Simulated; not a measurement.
# Settings and field gradients in LuVO4

Cell: a COD entry, atoms as given.

Space group I4_1/amd:1 (No. 141); a = 7.0242, c = 6.2355 Å.

| site | Wyckoff | site symmetry | x | y | z |
| --- | --- | --- | --- | --- | --- |
| Lu | 4a | -4m2 | 0.0000 | 0.5000 | 0.2500 |
| V | 4b | -4m2 | 0.0000 | 0.0000 | 0.5000 |
| O | 16h | .m. | 0.0000 | 0.1860 | 0.3282 |

One atom of each set is listed; the run and its k-mesh use a cell of 12 atoms with edges of 5.86, 5.86, 5.86 Å.

Reference run. Level of theory: DFT, PBE, plane waves and PAW, scalar-relativistic, 420 eV cutoff, Γ-centred 5×5×5 k-points, Fermi–Dirac smearing 0.02 eV.

It gives V_zz (10²¹ V/m²) Lu 12.88 (η 0.00), V -3.20 (η 0.00), O -1.99 (η 0.70). Each of these runs changes the input as listed (caps on SCF iterations aside):

A. kpoints.mp_grid.grid: [5, 5, 5] → [5, 4, 6]
B. scf.occupations.width: 0.02 → 0.3

Task: How does each run end, and how far do the gradients move?

Result: 

| run | Lu V_zz (η) | V V_zz (η) | O V_zz (η) | largest change of a gradient tensor, all atoms | note |
| --- | --- | --- | --- | --- | --- |
| A | 12.88 (0.00) | -3.20 (0.00) | -1.99 (0.70) | 0.00 | converged; mesh coarser than the reference's; the mesh lowers the symmetry |
| B | 12.88 (0.00) | -3.20 (0.00) | -1.98 (0.70) | 0.01 | converged |

None of them moves a gradient tensor by more than 0.01. Run A holds a mesh that breaks the symmetry, which doesn't reach the result here.

On the reference run: The calculated pressure of 6 GPa (PBE) comes partly from the unrelaxed atoms: it is 3.1 GPa once they are relaxed in the same cell. The largest force is 1.1 eV/Å, so the atoms aren't at the calculated equilibrium and relaxing them would move these values. Without spin–orbit coupling the gradients at and beside Lu can be off by some per cent, at some sites by more.

Timing: 4 timed runs behind this (inputs of 12 atoms) needed 25 to 76 s of wall time each, on one thread of Arm Neoverse V1. Launch command: `dft run input.yaml --threads 1 --pin off --max-ram 2560MiB --backend cpu --events-out ev --progress --plain --runs-dir out`. The hosts were shared, and the program was a development build.
